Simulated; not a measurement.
**PIr$_{2}$ under pressure**

All numbers below come from DFT PBEsol, scalar-relativistic, plane waves, PAW. Settings: 420 eV cutoff, 14×14×14 k-mesh, Gaussian smearing of 0.10 eV, no spin polarisation.

Reference structure (relaxed):

```yaml
crystal:
  lattice:
    - [0.00000, 2.76634, 2.76634]
    - [2.76634, 0.00000, 2.76634]
    - [2.76634, 2.76634, 0.00000]
  atoms:
    - { symbol: P, position: [0.00000, 0.00000, 0.00000] }
    - { symbol: Ir, position: [0.25000, 0.25000, 0.25000] }
    - { symbol: Ir, position: [0.75000, 0.75000, 0.75000] }
```

Cell and atoms are relaxed at each pressure within the symmetry of the start, at zero temperature, so transitions that lower the symmetry aren't seen. The k-mesh given is that at zero pressure and may differ at others. a, b and c are the lengths of the cell vectors above.

A cell with an odd number of electrons and no spin polarisation is a metal by construction and may be lower with spin. Spin–orbit coupling is left out, which can shift energies with elements as heavy as these.

| P (GPa) | V (Å³/atom) | V/V0 | a (Å) | b (Å) | c (Å) |
| --- | --- | --- | --- | --- | --- |
| -1 | 14.16 | 1.003 | 3.917 | 3.917 | 3.917 |
| 0 | 14.11 | 1.000 | 3.912 | 3.912 | 3.912 |
| 1 | 14.07 | 0.997 | 3.908 | 3.908 | 3.908 |
| 4 | 13.93 | 0.987 | 3.896 | 3.896 | 3.896 |
| 12 | 13.61 | 0.965 | 3.866 | 3.866 | 3.866 |
| 25 | 13.17 | 0.933 | 3.823 | 3.823 | 3.823 |
| 50 | 12.49 | 0.885 | 3.756 | 3.756 | 3.756 |
| 90 | 11.70 | 0.829 | 3.675 | 3.675 | 3.675 |

Q: What bulk modulus and pressure derivative fit these points?

A: A third-order Birch–Murnaghan fit gives B0 = 307 GPa and B0' = 4.7.

Cost: 8 of the runs behind this (inputs of 3 atoms) needed 9.8 to 20 s of wall time each (median 18 s), on 1 to 4 threads of Arm Neoverse N1 or Arm Neoverse V2. For example: PBEsol cell relaxation, 11 s on 4 threads. Launch command of the longest: `dft run input.yaml --threads 1 --pin off --max-ram 2560MiB --backend cpu --events-out ev --progress --plain --runs-dir out`. The hosts were shared with other jobs. The program was a development build.
